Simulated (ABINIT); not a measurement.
Crystal: NbC (Niobocarbide).

```
CELL_PARAMETERS angstrom
0.00000 2.23455 2.23455
2.23455 0.00000 2.23455
2.23455 2.23455 0.00000
ATOMIC_POSITIONS crystal
Nb 0.00000 0.00000 0.00000
C 0.50000 0.50000 0.50000
```

Base run:

- Program: ABINIT 10.8.3 (patched build)
- Functional: rPW86PBE
- Potentials or basis: JTH PAW PBE v2.0
- Cutoff: 517 eV
- k mesh: 10 × 10 × 10
- Occupations: fermi-dirac, width 0.05 eV
- Spin: no spin polarisation

Its results: band gap on the k mesh none (metal or under the smearing width); pressure 12.6 GPa.

Problem. After a change of settings the same cell gave: band gap on the k mesh none (metal or under the smearing width); pressure -3.2 GPa. Which change was it?
A. functional from rPW86PBE to AM05; spin from no spin polarisation to spin-orbit coupling, no magnetisation
B. functional from rPW86PBE to WC
C. functional from rPW86PBE to HCTH407; spin from no spin polarisation to spin-orbit coupling, no magnetisation
D. functional from rPW86PBE to BP86

Solution. B.

Caveats: the PAW data sets were made with another functional, which shifts forces and pressure a little.

Cost: 12 timed runs behind this (inputs of 2 atoms) took 7.9 s to 2.5 min of wall time each (median 66 s), on one thread of Arm Neoverse V1 or Arm Neoverse V2. Of these: BP86 band structure, 26 s; AM05 band structure with spin-orbit coupling, 2.5 min. Each time covers all that its run computed. The hosts were shared, so the times are rough.
